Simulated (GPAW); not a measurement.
Write an ASE script for GPAW 26.7.0 that does the following.

```
Task                : relaxation of cell and atoms
Functional          : PBE
Dispersion          : D3
Potentials or basis : GPAW PAW data sets (gpaw-data 1.2.1)
Cutoff              : 800 eV
Basis               : pw
k mesh              : 5 × 5 × 3
Occupations         : fermi-dirac, width 0.05 eV
Spin                : collinear spin, ferromagnetic start
Starting moments    : [2.0, 2.0] μB
Maxiter             : 150
Optimizer           : FIRE
Fmax                : 0.01 eV/Å
Max steps           : 40
```

The structure of Pr lies in Pr.cif:

```cif
data_Pr
_cell_length_a 3.66900000
_cell_length_b 3.66900000
_cell_length_c 5.92000000
_cell_angle_alpha 90.00000000
_cell_angle_beta 90.00000000
_cell_angle_gamma 120.00000000
_space_group_name_H-M_alt 'P1'
_space_group_name_Hall 'P 1'
_space_group_IT_number 1
loop_
_space_group_symop_operation_xyz
'x,y,z'
loop_
_atom_site_label
_atom_site_type_symbol
_atom_site_symmetry_multiplicity
_atom_site_Wyckoff_symbol
_atom_site_fract_x
_atom_site_fract_y
_atom_site_fract_z
_atom_site_occupancy
Pr1 Pr 1 a 0.6666666667 0.3333333333 0.7500000000 1
Pr2 Pr 1 a 0.3333333333 0.6666666667 0.2500000000 1
```

This isn't the form of Pr at room conditions, which is double hcp.

One way to write it, as run:

run.py

```python
from ase.calculators.mixing import SumCalculator
from ase.filters import FrechetCellFilter
from ase.io import read, write
from ase.optimize import FIRE
from dftd3.ase import DFTD3
from gpaw import GPAW, PW

atoms = read('Pr.cif')
atoms.set_initial_magnetic_moments([2.0, 2.0])

calc = GPAW(mode=PW(800),
            xc='PBE',
            kpts={'size': (5, 5, 3), 'gamma': True},
            occupations={'name': 'fermi-dirac', 'width': 0.05},
            nbands=31,
            convergence={'density': 1e-05, 'energy': 1e-05},
            maxiter=150,
            txt='gpaw.txt')
atoms.calc = SumCalculator([calc, DFTD3(method='pbe', damping='d3zero')])
opt = FIRE(FrechetCellFilter(atoms), trajectory='relax.traj', logfile='-')
done = opt.run(fmax=0.01, steps=40)
calc.write('gs.gpw')
write('result.traj', atoms)
print('Converged:', done)
print('Cell:', atoms.cell.cellpar().round(4))
print('Volume:', round(atoms.get_volume(), 4))
print(atoms.get_scaled_positions().round(5))
```

Potentials or basis: GPAW PAW data sets (gpaw-data 1.2.1), pw.

Command:

```bash
$ OMP_NUM_THREADS=1 python run.py
```

Results of the run:

```yaml
Relaxed_volume: 25.68 Å³/atom
Relaxed_cell: a = 3.287 Å, b = 3.287 Å, c = 5.489 Å, α = 90.00°, β = 90.00°, γ = 120.00°
Space_group_after_relaxing_to_0.05_Å: P6_3/mmc (No. 194)
Energy_gained_by_relaxing: 109.2 meV/atom
Ionic_steps: 24
Pressure_after_relaxing: 0.0 GPa
Band_gap_on_the_k_mesh: none (metal or under the smearing width)
Net_moment: 4.72 μB per cell
Site_moments: Pr +1.94 μB
Dispersion_energy_per_atom: -0.441 eV
```

Caveat: the k mesh is coarse (spacing up to 0.40 Å⁻¹), so the values aren't converged; one-centre terms of the f shell are cut off; the magnetic or orbital state may not be the lowest; each step starts from the last one's moments, so a moment once lost doesn't come back; the real-space grid changes only in steps as the cell moves; the volume moved by over 15 % at a fixed basis, so the end points are rough; spin-orbit coupling is left out, which moves the levels of the heavy elements; the volume moved by -26 % from the deposited cell, more than functionals usually miss; pairwise dispersion overbinds metals, which lowers pressure and volume.

It took 23 min on 1 thread of Arm Neoverse V1, with other jobs on the host, peak memory 0.72 GiB.
